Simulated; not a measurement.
Here is a calculation.

The input input.yaml:

```yaml
crystal:
  lattice:
    - [10.10580341, 0.0, 0.0]
    - [9.170359767, 4.2463824963, 0.0]
    - [9.170359767, 2.0201559222, 3.7350681861]
  atoms:
    - { symbol: Te, position: [0.0, 0.0, 0.0] }
    - { symbol: Te, position: [0.785514, 0.785514, 0.785514] }
    - { symbol: Te, position: [0.214486, 0.214486, 0.214486] }
    - { symbol: In, position: [0.400708, 0.400708, 0.400708] }
    - { symbol: In, position: [0.599292, 0.599292, 0.599292] }
hamiltonian:
  xc: pbe
  pseudopotentials: { kind: paw }
kpoints:
  mp_grid: { grid: [7, 7, 7] }
scf:
  occupations: { method: gaussian, width: 0.05 }
output:
  forces: true
  stress: true
  eigenvalues: true
```

Potentials or basis: built-in PAW.

The run is started by

```sh
$ dft run input.yaml --threads 2 --pin off --max-ram 5632MiB --backend cpu --events-out ev --progress --plain --runs-dir out
```

Question: Predict the band gap on the k mesh.

Answer: None (metal or under the smearing width).

Question: What does it give for the largest force?

Answer: 0.046 eV/Å.

Question: Estimate the pressure.

Answer: -0.2 GPa.

Stress tensor (GPa, compression positive):
```
-0.30 -0.02 -0.01
-0.02 -0.22  0.00
-0.01  0.00 -0.22
```

The run has no spin-orbit coupling, so splittings on Te are missing.

The PBE single point behind this (5 atoms in its input) needed 8.5 s (wall time) on 2 threads of Arm Neoverse V1, with a peak memory of 0.56 GiB. The host was shared, and the program was a development build.
